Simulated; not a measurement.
CdS: what a change does to the field gradients

Base: a COD entry, its atoms then relaxed with PBE in this cell.

```
CELL_PARAMETERS angstrom
4.15000 0.00000 0.00000
-2.07500 3.59401 0.00000
0.00000 0.00000 6.73700
ATOMIC_POSITIONS crystal
Cd 0.33333 0.66667 0.99897
Cd 0.66667 0.33333 0.49897
S 0.33333 0.66667 0.37603
S 0.66667 0.33333 0.87603
```

Sites (sets of like atoms) are named by element and the number of their first atom in this list.

The numbers come from a DFT calculation (PBE, plane waves and PAW, scalar-relativistic, 420 eV cutoff, Γ-centred 12×12×7 k-points, Fermi–Dirac smearing 0.02 eV).

Gradients in 10²¹ V/m²:

```csv
site,atoms,V_zz base,η base,V_zz variant,η variant
Cd,"1, 2",0.29,0.00,0.39,0.00
S,"3, 4",-0.066,0.00,-0.40,0.00
```

**Question.** Which change was made?
A. z compressed by 1 %, ions relaxed
B. z stretched by 3 %, ions relaxed
C. volume scaled by 0.98, ions relaxed
D. volume scaled by 1.06, ions relaxed

**Answer.** A. The largest change of V_zz is on S, from -0.066 to -0.40.

Without spin–orbit coupling (the program notes it for Cd) the gradients can shift by some per cent, and by up to a factor of two, as the program warns.

Timing: 5 timed runs behind this (inputs of 4 atoms) needed 15 to 27 s of wall time each (median 23 s), on one thread of AMD EPYC 9R14 (Zen 4). Launch command: `dft run input.yaml --threads 1 --pin off --max-ram 3072MiB --backend cpu --events-out ev --progress --plain --runs-dir out`. The hosts were shared with other jobs. The program was a development build.
